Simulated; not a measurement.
Crystal: Ta2CS2.

```
CELL_PARAMETERS angstrom
3.28676 0.00000 0.00000
-1.64338 2.84642 0.00000
0.00000 0.00000 8.82369
ATOMIC_POSITIONS crystal
Ta 0.33333 0.66667 0.13417
Ta 0.66667 0.33333 0.86583
S 0.66667 0.33333 0.31588
S 0.33333 0.66667 0.68412
C 0.00000 0.00000 0.00000
```

The cell comes from a database or a generator and needn't be the stable form of this composition.

Base run:

```yaml
Program: an electronic-structure code
Functional: RPBE
Potentials_or_basis: built-in PAW
Cutoff: "420 eV (not typed: the program's choice for these potentials)"
k_mesh: 9 × 9 × 3
Occupations: gaussian, width 0.05 eV
Spin: no spin polarisation
```

Its results: band gap on the k mesh none (metal or under the smearing width); pressure 4.5 GPa; largest force 0.357 eV/Å.

Q: The run is repeated on the same cell with these changes: functional from RPBE to PBEsol; occupations from gaussian, width 0.05 eV to gaussian, width 0.02 eV. What comes out?

A: Band gap on the k mesh none (metal or under the smearing width); pressure -3.8 GPa; largest force 0.353 eV/Å.

Caveats: this functional lacks dispersion, which binds the layers, so the pressure and a relaxed spacing across them are unreliable; the PAW data sets come from PBE, with cores solved anew for the run's functional, which leaves a small shift of forces and pressure.

Wall time of the runs with 5 atoms in the input: RPBE single point, 2.1 s; PBEsol single point, 2.3 s. They ran on 2 threads of Arm Neoverse V1. Launch command: `dft run input.yaml --threads 2 --pin off --max-ram 5632MiB --backend cpu --events-out ev --progress --plain --runs-dir out`. Each time covers all that its run computed. The hosts were shared with other jobs. The program was a development build.
